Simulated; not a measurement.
**A run on AlNi₂ that went wrong**

Someone meant to compute AlNi₂ with r2SCAN, plane waves and PAW and wrote this input.

```yaml
crystal:
  lattice:
    - [2.1029509983, 0.0, 0.0]
    - [-1.0514754992, 1.8212089875, 0.0]
    - [0.0, 0.0, 2.5952209696]
  atoms:
    - { symbol: Al, position: [0.3333333333, 0.6666666667, 0.18987406] }
    - { symbol: Al, position: [0.6666666667, 0.3333333333, 0.81012594] }
    - { symbol: Ni, position: [0.3333333333, 0.6666666667, 0.68511004] }
    - { symbol: Ni, position: [0.6666666667, 0.3333333333, 0.31488996] }
    - { symbol: Ni, position: [0.0, 0.0, 0.5] }
    - { symbol: Ni, position: [0.0, 0.0, 0.0] }
basis:
  ecutwfc: 500
kpoints:
  mp_grid: { grid: [12, 12, 8] }
hamiltonian:
  xc: r2scan
scf:
  occupations: { method: gaussian, width: 0.1 }
  max_iter: 85
output:
  forces: true
  stress: true
  eigenvalues: true
```

Command:

```bash
dft run input.yaml --threads 1 --pin off --max-ram 2560MiB --backend cpu --events-out ev --progress --plain --runs-dir out
```

The program printed (HF is the Harris–Foulkes energy, dr2 the density residual in eV):

```text
Pseudopotential: Al, paw, valence charge 3, recommended cutoff 500 eV (meta_gga)
Pseudopotential: Ni, paw, valence charge 18, recommended cutoff 500 eV (meta_gga)
Crystal: 6 atoms, lattice volume = 9.939 Å³
Basis set: ecut = 500 eV, 249 PW (Γ), exchange–correlation on 64×64×80 points (64 copies of the dense FFT grid, shifted against one another)
Bands: 47, of which v1, the nominal top of the filled ones, is band 39 counted from 1 (38 counted from 0)
Symmetry: 12 space group operations
Space group: P-3m1 (ITA 164), of the structure as read, at distance tolerance 2.2e-5 Å
k-points: 131 of 1152
PAW frozen core: Al, regenerated for the run's functional (the file was generated under x = pbe(κ = 0.804, μ = 0.2195), c = pbe(β = 0.0667))
PAW frozen core: Ni, regenerated for the run's functional (the file was generated under x = pbe(κ = 0.804, μ = 0.2195), c = pbe(β = 0.0667))
Initial density: superposition of atomic densities, corrected by the library's trained network
SCF iter   1: HF=-24207.784519 eV  Δρ=4.69e0  dr2=1.38e3  dr2_τ=1.31e2
SCF iter   2: HF=-23915.151550 eV  Δρ=1.54e0  dr2=1.30e2  dr2_τ=2.56e2
SCF iter   3: HF=-23855.146257 eV  Δρ=6.23e-1  dr2=1.16e1  dr2_τ=2.04e1
SCF iter   4: HF=-23858.254779 eV  Δρ=1.94e-1  dr2=1.86e0  dr2_τ=2.84e-1
   ...
SCF iter  10: HF=-23856.421099 eV  Δρ=2.21e-4  dr2=2.69e-6  dr2_τ=6.55e-8
SCF iter  11: HF=-23856.421097 eV  Δρ=5.98e-5  dr2=1.77e-7  dr2_τ=2.59e-8
SCF iter  12: F=-23856.421097 eV  HF=-23856.421097 eV  Δρ=1.48e-5  dr2=8.01e-9  dr2_τ=1.07e-9
Error: refused after 12 iterations: one_centre_occupation = 5.69e0 (threshold 2.00e0); read on the Al atom at site 1 (counted from 0), in its partial waves of l = 2. The loop had accepted its state. The figure is how many electrons the atom's PAW partial-wave expansion lays in one spin orbital inside its sphere …
```

**Question.** Why did this happen?

**Answer.** The fault is lattice vectors converted from bohr twice. Every length is 0.529 of its true value, so the cell is crushed to 15 % of its volume. The cure is the vectors in angstrom.

Fix (which also takes the iteration limit of the reference run):

```diff
 crystal:
   lattice:
-    - [2.1029509983, 0.0, 0.0]
-    - [-1.0514754992, 1.8212089875, 0.0]
-    - [0.0, 0.0, 2.5952209696]
+    - [3.9740030242, 0.0, 0.0]
+    - [-1.9870015121, 3.4415875737, 0.0]
+    - [0.0, 0.0, 4.90425882]
 scf:
-  max_iter: 85
```

The mended run converges, with a pressure of 0.65 GPa, a largest force of 0.010 eV/Å, no gap.

The mended run took 70 s on 1 thread of Intel(R) Xeon(R) Platinum 8259CL CPU @ 2.50GHz (Skylake/Cascade Lake), with other jobs on the host, peak memory 0.79 GiB.